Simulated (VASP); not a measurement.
# AlCu3 (Fm-3m) in VASP: notebook

The runs below take AlCu3 through single point, with PBE.

Program: VASP 6.6.1. These are calculated values, not measurements. Logs are shortened: lines on timing, memory, paths and dates and some standing lists are left out, and cuts for length are marked.

### 1 The crystal as given

It takes space group Fm-3m (No. 225, cubic). Conventional cell: a = 5.776 Å, b = 5.776 Å, c = 5.776 Å, α = 90.00°, β = 90.00°, γ = 90.00°. Around Cu (site symmetry -43m) lie 4 Al at 2.50 Å and 4 Cu at 2.50 Å. Cu (site symmetry m-3m) has 8 Cu at 2.50 Å as nearest neighbours. Al (site symmetry m-3m) has 8 Cu at 2.50 Å as nearest neighbours.

The cell comes from a database or a generator and needn't be the stable form of this composition.

### 2 Single point, PBE

Input file INCAR:

```
  PREC = Accurate
  ENCUT = 550
  EDIFF = 1E-6
  ISMEAR = 0
  SIGMA = 0.1
  LREAL = F
  LASPH = T
  NELM = 100
  ALGO = Normal
  ISIF = 2
  LWAVE = F
  LCHARG = F
  GGA = PE
  NBANDS = 26
  ADDGRID = F
```

Input file KPOINTS:

```
Automatic mesh
0
Gamma
  3 3 3
```

Input file POSCAR:

```
AlCu3
1.0
    0.0000000000      2.8880109880      2.8880109880
    2.8880109880      0.0000000000      2.8880109880
    2.8880109880      2.8880109880      0.0000000000
Cu Al
3 1
Direct
    0.7356810000      0.7300070000      0.7614400000
    0.2731870000      0.2520390000      0.2306780000
    0.5098200000      0.5036970000      0.4975940000
   -0.0032560000      0.0106290000     -0.0174080000
```

Potentials or basis: VASP PAW PBE potentials, release 64 (Cu, Al).

On the command line:

```sh
> cat potpaw_PBE.64/Cu/POTCAR potpaw_PBE.64/Al/POTCAR > POTCAR
> mpirun -np 1 vasp_std > vasp.out
```

OUTCAR:

```text
PREC = Accurate
   ENCUT = 550
   EDIFF = 1E-6
   ISMEAR = 0
   LREAL = F
   LASPH = T
   NELM = 100
   ISIF = 2
   GGA = PE

 Found     14 irreducible k-points:

 Following reciprocal coordinates:
            Coordinates               Weight
  0.000000  0.000000  0.000000      1.000000
  0.333333  0.000000  0.000000      2.000000
  0.000000  0.333333  0.000000      2.000000
  0.000000  0.000000  0.333333      2.000000
  0.333333  0.333333  0.333333      2.000000
  0.333333  0.333333  0.000000      2.000000
   k-points           NKPTS =     14   k-points in BZ     NKDIM =     14   number of bands    NBANDS=     26
   number of dos      NEDOS =    301   number of ions     NIONS =      4
   total plane-waves  NPLWV =  32768
   dimension x,y,z NGX =    32 NGY =   32 NGZ =   32
   dimension x,y,z NGXF=    64 NGYF=   64 NGZF=   64
   ions per type =               3   1
   NGX,Y,Z   is equivalent  to a cutoff of  13.03, 13.03, 13.03 a.u.
   NGXF,Y,Z  is equivalent  to a cutoff of  26.05, 26.05, 26.05 a.u.
 SYSTEM =  unknown system
   PREC   = accura    normal or accurate (medium, high low for compatibility)
   ISTART =      0    job   : 0-new  1-cont  2-samecut
   ICHARG =      2    charge: 1-file 2-atom 10-const
   ISPIN  =      1    spin polarized calculation?
   LNONCOLLINEAR =      F non collinear calculations
   LSORBIT =      F    spin-orbit coupling
   LASPH  =      T    aspherical Exc in radial PAW
   ENCUT  =  550.0 eV  40.42 Ry    6.36 a.u.   7.81  7.81  7.81*2*pi/ulx,y,z
   NELM   =    100;   NELMIN=  2; NELMDL= -5     # of ELM steps
   EDIFF  = 0.1E-05   stopping-criterion for ELM
   LREAL  =      F    real-space projection
   EDIFFG = 0.1E-04   stopping-criterion for IOM
   NSW    =      0    number of steps for IOM
   IBRION =     -1    ionic relax: 0-MD 1-quasi-New 2-CG
   NFREE  =      0    steps in history (QN), initial steepest desc. (CG)
   ISIF   =      2    stress and relaxation
   ISYM   =      2    0-nonsym 1-usesym 2-fastsym
   POTIM  = 0.5000    time-step for ionic-motion
   TEBEG  =    0.0;   TEEND  =   0.0 temperature during run
   PSTRESS=    0.0 pullay stress
   NELECT =      36.0000    total number of electrons
   NUPDOWN=      -1.0000    fix difference up-down
   EMIN   =  10.00;   EMAX   =-10.00  energy-range for DOS
   EFERMI =   0.00;   METHOD = LEGACY
   ISMEAR =     0;   SIGMA  =   0.10  broadening in eV -4-tet -1-fermi 0-gaus
   EFERMI_NEDOS =   21; number of points for ismear=-14 and -15
   IALGO  =     38    algorithm
   IMIX   =      4    mixing-type and parameters
     AMIX     =   0.40;   BMIX     =  1.00
     AMIX_MAG =   1.60;   BMIX_MAG =  1.00
  volume/ion in A,a.u.               =      12.04        81.28
  Fermi-wavevector in a.u.,A,eV,Ry     =   1.485594  2.807366 30.027919  2.206990
  Thomas-Fermi vector in A             =   2.598986
   LORBIT       =      0    0 simple, 1 ext, 2 COOP (PROOUT), +10 PAW based schemes
   GGA     = PE    functional components
   LHFCALC =     F    Hartree Fock is set to
   AEXX    =    0.0000 exact exchange contribution
   IVDW    =     0    specifies the selected vdW correction
   LEPSILON=     F    determine dielectric tensor
   LRPA    =     F    only Hartree local field effects (RPA)
 non-spin polarized calculation
 Gauss-broadening in eV      SIGMA  =   0.10
  energy-cutoff  :      550.00
  volume of cell :       48.18
 maximum number of plane-waves:      1420
   NGX = 15   NGY = 15   NGZ = 15

 number of electron      35.9999998 magnetization

 Free energy of the ion-electron system (eV)
  ---------------------------------------------------
  ext. energy  EPLUGINS =         0.00000000
  ---------------------------------------------------
  free energy    TOTEN  =       -15.40852439 eV

  energy without entropy =      -15.38648681  energy(sigma->0) =      -15.39750560

 E-fermi :   8.5575     XC(G=0): -12.3210

 val. band max:        8.5501838609   @ k =  -0.3333   0.3333   0.0000
 cond. band min:       8.5869122910   @ k =   0.3333   0.0000  -0.3333
 fundamental gap:      0.0367284301
 Fermi energy:         8.5574779018

 k-point     1 :       0.0000    0.0000    0.0000
  band No.  band energies     occupation
      1      -1.9265      2.00000
      2       3.8969      2.00000
      3       3.9480      2.00000
      4       4.0134      2.00000
      5       4.0431      2.00000
      6       4.0829      2.00000
      7       4.8856      2.00000
      8       4.9004      2.00000
      9       4.9308      2.00000
     10       5.8217      2.00000
     11       5.8731      2.00000
     12       5.9300      2.00000
     13       6.0140      2.00000
     14       6.0249      2.00000
     15       6.1901      2.00000
     16       6.2168      2.00000
     17      12.3176      0.00000
     18      12.4180      0.00000
     19      12.5044      0.00000
     20      12.7595      0.00000
     21      12.8715      0.00000
     22      12.9266      0.00000
     23      13.8791      0.00000
     24      15.2072      0.00000
     25      15.4316      0.00000
     26      15.6668      0.00000

 k-point     2 :       0.3333    0.0000    0.0000
  band No.  band energies     occupation
      1      -0.4297      2.00000
      2       3.0531      2.00000
      3       3.9884      2.00000
      4       4.0097      2.00000
      5       4.4643      2.00000
      6       4.5500      2.00000
      7       4.6701      2.00000
      8       4.8438      2.00000
      9       4.8672      2.00000
     10       5.3090      2.00000
     11       5.3290      2.00000
     12       5.4434      2.00000
     13       6.0051      2.00000
     14       6.1266      2.00000
     15       6.2079      2.00000
     16       6.2119      2.00000
     17       7.1748      2.00000
     18      11.1566      0.00000
     19      11.2202      0.00000
     20      12.3338      0.00000
     21      12.4999      0.00000
     22      12.6322      0.00000
     23      14.4565      0.00000
     24      16.9932      0.00000
     25      17.0633      0.00000
     26      18.0468      0.00000

 k-point     3 :       0.0000    0.3333    0.0000
  band No.  band energies     occupation
      1      -0.4302      2.00000
      2       3.0665      2.00000
      3       3.9854      2.00000
      4       4.0094      2.00000
      5       4.4362      2.00000
      6       4.5493      2.00000
      7       4.6453      2.00000
      8       4.8278      2.00000
      9       4.8612      2.00000
     10       5.2944      2.00000
     11       5.3390      2.00000
     12       5.4718      2.00000
     13       6.0043      2.00000
     14       6.1484      2.00000
     15       6.2152      2.00000
     16       6.2311      2.00000
     17       7.2054      2.00000
     18      11.1248      0.00000
     19      11.2006      0.00000
     20      12.2993      0.00000
     21      12.4973      0.00000
     22      12.6801      0.00000
     23      14.4479      0.00000
     24      16.9684      0.00000
     25      17.0714      0.00000
     26      18.0564      0.00000

 k-point     4 :       0.0000    0.0000    0.3333
  band No.  band energies     occupation
      1      -0.4376      2.00000
      2       3.1285      2.00000
      3       3.9607      2.00000
      4       3.9915      2.00000
      5       4.4261      2.00000
      6       4.4503      2.00000
      7       4.5578      2.00000
      8       4.7885      2.00000
      9       4.7991      2.00000
     10       5.3384      2.00000
     11       5.4311      2.00000
     12       5.4822      2.00000
     13       6.0832      2.00000
     14       6.1388      2.00000
     15       6.2426      2.00000
     16       6.2992      2.00000
     17       7.2980      2.00000
     18      11.1238      0.00000
     19      11.1676      0.00000
     20      12.3344      0.00000
     21      12.4478      0.00000
     22      12.5846      0.00000
     23      14.4199      0.00000
     24      16.9339      0.00000
     25      17.0513      0.00000
     26      18.0823      0.00000

 k-point     5 :       0.3333    0.3333    0.3333
  band No.  band energies     occupation
      1      -0.4376      2.00000
      2       3.1267      2.00000
      3       3.9600      2.00000
      4       3.9955      2.00000
      5       4.4266      2.00000
      6       4.4651      2.00000
      7       4.5491      2.00000
      8       4.7885      2.00000
      9       4.8050      2.00000
     10       5.3242      2.00000
     11       5.4412      2.00000
     12       5.4787      2.00000
     13       6.0720      2.00000
     14       6.1383      2.00000
     15       6.2460      2.00000
     16       6.2986      2.00000
     17       7.2960      2.00000
     18      11.1152      0.00000
     19      11.1739      0.00000
     20      12.3187      0.00000
     21      12.4678      0.00000
     22      12.5849      0.00000
     23      14.4294      0.00000
     24      16.9325      0.00000
     25      17.0514      0.00000
     26      18.0820      0.00000

 k-point     6 :       0.3333    0.3333    0.0000
  band No.  band energies     occupation
      1       0.0392      2.00000
      2       3.0295      2.00000
      3       3.9145      2.00000
      4       4.1990      2.00000
      5       4.3900      2.00000
      6       4.5029      2.00000
      7       4.5407      2.00000
      8       5.1910      2.00000
      9       5.2579      2.00000
     10       5.4709      2.00000
     11       5.5176      2.00000
     12       5.6003      2.00000
     13       5.8001      2.00000
     14       6.0572      2.00000
     15       6.0683      2.00000
     16       6.2424      2.00000
     17       7.9584      2.00000
     18       8.0231      2.00000
     19       8.1498      2.00000
     20      10.8812      0.00000
     21      11.2096      0.00000
     22      17.0727      0.00000
     23      17.1792      0.00000
     24      19.4949      0.00000
     25      19.8592      0.00000
     26      20.8014      0.00000

 [... further k-points ...]
[... 5 lines left out ...]
  --------------------------------------------------------------------------------------
  -------------------------------------------------------------------------------------
  Total        2.2333750      2.2137430      1.9590548      0.1974315     -0.0279302      0.0632250
  in kB       74.2755226     73.6226176     65.1524338      6.5659945     -0.9288753      2.1026772
  external PRESSURE =      71.0168580 kB  Pullay stress =       0.0000000 kB

 VOLUME and BASIS-vectors are now :
 -----------------------------------------------------------------------------
  energy-cutoff  :      550.00
  volume of cell :       48.18
      direct lattice vectors                 reciprocal lattice vectors
     0.000000000  2.888010988  2.888010988    -0.173129535  0.173129535  0.173129535
     2.888010988  0.000000000  2.888010988     0.173129535 -0.173129535  0.173129535
     2.888010988  2.888010988  0.000000000     0.173129535  0.173129535 -0.173129535

 POSITION                                       TOTAL-FORCE (eV/Angst)
 -----------------------------------------------------------------------------------
      4.30732      4.32370      4.23292         0.234126     -0.046112      0.898243
      1.39409      1.45517      1.51686         0.315030     -0.210591     -0.374366
      2.89174      2.90942      2.92705        -0.330810     -0.270299     -0.322509
      2.86843      5.71634      2.90930        -0.218346      0.527002     -0.201367
 -----------------------------------------------------------------------------------
    total drift:                                0.000398      0.000400     -0.000689

  FREE ENERGIE OF THE ION-ELECTRON SYSTEM (eV)
  ---------------------------------------------------
  free  energy   TOTEN  =       -15.4085243884 eV

  energy  without entropy=      -15.3864868083  energy(sigma->0) =      -15.39750560
```

Wall time 20 s (1 thread of Intel Xeon Platinum 8259CL at 2.50GHz (Skylake/Cascade Lake), shared host); peak memory 0.17 GiB.

These settings aren't checked as converged: the numbers below hold their error.

What came out:

* Free energy: -15.4085 eV
* Pressure: 7.1 GPa
* Largest force: 0.929 eV/Å
* Band gap on the k mesh: none (metal or under the smearing width)

Caveat: the k mesh is coarse (spacing up to 0.63 Å⁻¹), so the values aren't converged.

### 3 Single point, PBE

INCAR: that of step 2 with these lines changed.

```diff
@@ -1,3 +1,3 @@
   PREC = Accurate
-  ENCUT = 550
+  ENCUT = 350
   EDIFF = 1E-6
```

Input file KPOINTS:

```
Automatic mesh
0
Gamma
  4 4 4
```

Input file POSCAR:

```
AlCu3
1.0
    0.0000000000      2.8880109880      2.8880109880
    2.8880109880      0.0000000000      2.8880109880
    2.8880109880      2.8880109880      0.0000000000
Cu Al
3 1
Direct
    0.7500000000      0.7500000000      0.7500000000
    0.2500000000      0.2500000000      0.2500000000
    0.5000000000      0.5000000000      0.5000000000
    0.0000000000      0.0000000000      0.0000000000
```

Potentials or basis: VASP PAW PBE potentials, release 64 (Cu, Al).

On the command line:

```sh
> cat potpaw_PBE.64/Cu/POTCAR potpaw_PBE.64/Al/POTCAR > POTCAR
> mpirun -np 1 vasp_std > vasp.out
```

Wall time 12 s (1 thread of Intel Xeon Platinum 8259CL at 2.50GHz (Skylake/Cascade Lake), shared host); peak memory 0.14 GiB.

These settings aren't checked as converged: the numbers below hold their error.

What came out:

| Property | Result |
| --- | --- |
| Free energy | -15.5561 eV |
| Pressure | 6.6 GPa |
| Band gap on the k mesh | none (metal or under the smearing width) |

Caveat: the k mesh is coarse (spacing up to 0.47 Å⁻¹), so the values aren't converged; the cutoff is under 1.25 times the usual one of these potentials, so pressure, stress and relaxed cells hold a basis-set (Pulay) error.
